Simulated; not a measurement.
The system is MnIr.

```
Ir Mn
1.0
     2.72590    0.00000    0.00000
     0.00000    2.72590    0.00000
     0.00000    0.00000    3.64300
Ir Mn
1 1
Direct
  0.00000 0.00000 0.00000
  0.50000 0.50000 0.50000
```

| Quantity | Value |
| --- | --- |
| Program | unnamed code |
| Task | single point |
| Functional | PBEsol |
| Potentials or basis | built-in PAW |
| Cutoff | 420 eV (not typed: the program's choice for these potentials) |
| k mesh | 10 × 10 × 7 |
| Occupations | fermi-dirac, width 0.05 eV |
| Spin | collinear spin, ferromagnetic start |
| Starting moments | [0.6, 4.0] μB |

On this cell: pressure -20.2 GPa; largest force under 0.003 eV/Å; net moment 1.56 μB per cell; site moments Ir -0.13; Mn +1.69 μB; band gap on the k mesh none (metal or under the smearing width).

The same run follows on a disturbed copy (atoms moved at random, drawn with an rms of 0.05 Å):

```
Ir Mn
1.0
     2.72590    0.00000    0.00000
     0.00000    2.72590    0.00000
     0.00000    0.00000    3.64300
Ir Mn
1 1
Cartesian
  -0.0386 0.0369 -0.0050
  1.3639 1.3913 1.8302
```

Q: What does the disturbed cell give?

A: The energy (extrapolated to zero smearing) moves by +1.9 meV/atom; pressure -20.2 GPa; largest force 0.179 eV/Å; net moment 1.55 μB per cell; site moments Ir -0.13; Mn +1.67 μB; band gap on the k mesh none (metal or under the smearing width).

Forces in eV/Å, atoms in the order of the input:
```
Ir   0.154 -0.034  0.084
Mn  -0.154  0.034 -0.084
```

Stress tensor (GPa, compression positive):
```
-22.82  -0.03   0.12
 -0.03 -22.88  -0.03
  0.12  -0.03 -14.87
```

Caveats: the PAW data sets come from PBE, with cores solved anew for the run's functional, which leaves a small shift of forces and pressure; the starting moments weren't kept.

Time and hardware: of two timed runs behind this (PBEsol single point; inputs of 2 atoms), the shorter needed 12 s of wall time and the longer 1.8 min, on 1 to 2 threads of AMD EPYC 7R43 (Zen 3) or Intel Xeon at 2.3 GHz. Launch command of the longer: `dft run input.yaml --threads 1 --pin off --max-ram 3584MiB --backend cpu --events-out ev --progress --plain --runs-dir out`. The hosts were shared, and the program was a development build.
